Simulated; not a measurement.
A run on KSn₂Au₄

```yaml
crystal:
  lattice:
    - [-4.4235, 4.4235, 4.089]
    - [4.4235, -4.4235, 4.089]
    - [4.4235, 4.4235, -4.089]
  atoms:
    - { symbol: K, position: [0.5, 0.0, 0.5], spin: 2.0 }
    - { symbol: K, position: [0.0, 0.5, 0.5] }
    - { symbol: Sn, position: [0.606, 0.606, 0.712] }
    - { symbol: Sn, position: [0.394, 0.106, 0.0] }
    - { symbol: Sn, position: [0.894, 0.894, 0.288] }
    - { symbol: Sn, position: [0.106, 0.394, 0.0] }
    - { symbol: Au, position: [0.2426, 0.2303, 0.3027] }
    - { symbol: Au, position: [0.7697, 0.0724, 0.0123] }
    - { symbol: Au, position: [0.9276, 0.9399, 0.6973] }
    - { symbol: Au, position: [0.0601, 0.7574, 0.9877] }
    - { symbol: Au, position: [0.7426, 0.4399, 0.0123] }
    - { symbol: Au, position: [0.2697, 0.2574, 0.6973] }
    - { symbol: Au, position: [0.4276, 0.7303, 0.9877] }
    - { symbol: Au, position: [0.5601, 0.5724, 0.3027] }
kpoints:
  mp_grid: { grid: [6, 6, 6] }
scf:
  occupations: { method: fermi_dirac, width: 0.05 }
  max_iter: 80
hamiltonian:
  xc: pbe
  pseudopotentials: { kind: paw, frozen_core: stored }
output:
  forces: true
  stress: true
  populations: true
  efg: { quadrupole_moments_barn: { K: 0.0603, Sn: -0.132, Au: 0.547 } }
```

The quadrupole moment typed for Sn is that of the 23.9 keV Mössbauer state of ¹¹⁹Sn; the ground state has I = 1/2 and no quadrupole moment.

```sh
dft run input.yaml --threads 1 --pin off --max-ram 3072MiB --backend cpu --events-out ev --progress --plain --runs-dir out
```

Question: Does this calculation finish, and if not, why?

Answer: The program refused the input. The input holds a moment without spin polarisation. The program says:

```
Error: inconsistent input (magnetization.spin_polarized): false but per-atom `spin:`, `per_species`, `initial_magnetization`, `magnetic_field`, or `spin_locking` is set
```

Against a sound input the change was `crystal.atoms[0].spin`: not typed → 2.0; `scf.max_iter`: not typed → 80.

With the sound settings the run converges and gives V_zz (10²¹ V/m²) K 3.70 (η 0.23), Sn -14.63 (η 0.06), Au -15.26 (η 0.77). At this cell the PBE pressure is 5 GPa, so with PBE the cell would grow if it were relaxed. With no gap above 0.1 eV, as in a metal, the gradients can converge slowly in k. Spin–orbit coupling is left out, which by the program's warning shifts gradients at and beside heavy atoms such as Au by some per cent, and by up to a factor of two.
